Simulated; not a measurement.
# Si under changes of volume

One of the cells (20.165 Å³/atom); the others are scaled copies at fixed shape and fractional positions:

```
Si
1.0
     0.00000    2.72185    2.72185
     2.72185    0.00000    2.72185
     2.72185    2.72185    0.00000
Si
2
Cartesian
  2.7219 2.7219 2.7219
  4.0828 4.0828 4.0828
```

| Item | Value |
| --- | --- |
| Program | unnamed code |
| Functional | PBE |
| Potentials or basis | built-in PAW |
| Cutoff | 420 eV (not typed: the program's choice for these potentials) |
| k mesh | 8 × 8 × 8 |
| Occupations | fermi-dirac, width 0.05 eV |
| Spin | no spin polarisation |

```csv
volume (Å³/atom),energy over the lowest point (meV/atom),pressure (GPa),gap on the mesh (eV)
18.955,?,?,?
19.358,18.07,5.5,0.56
19.761,6.93,3.3,0.59
20.165,1.08,1.3,0.63
20.568,0.00,-0.5,0.66
20.971,3.22,-2.1,0.69
21.375,10.30,-3.5,0.72
```

Question: What does the run at 18.955 Å³/atom give?

Answer: Energy over the lowest point 35.08 meV/atom; pressure 8.0 GPa; gap on the mesh 0.52 eV.

Worked out: A Birch-Murnaghan fit of order 3 (a polynomial in V^(-2/3)) to the other rows has its minimum at 20.46 Å³/atom with B0 = V·E''(V) = 89 GPa and B' = 4.4. It gives 35.10 meV/atom at 18.955 Å³/atom, against the run's 35.08, and -dE/dV = 8.0 GPa, against 8.0. A straight line through the other rows of the gap, of slope 1.63 eV per unit of ln V, extrapolates to 0.53 eV, against the run's 0.52.

Energies are extrapolated to zero smearing.

A mesh can miss the band edges.

Time and hardware: 7 timed runs behind this (PBE single point; inputs of 2 atoms) took 0.41 to 0.67 s of wall time each (median 0.44 s), on 2 threads of Intel Xeon Platinum 8488C (Sapphire Rapids). Launch command: `dft run input.yaml --threads 2 --pin off --max-ram 5632MiB --backend cpu --events-out ev --progress --plain --runs-dir out`. The hosts were shared with other jobs. The program was a development build.
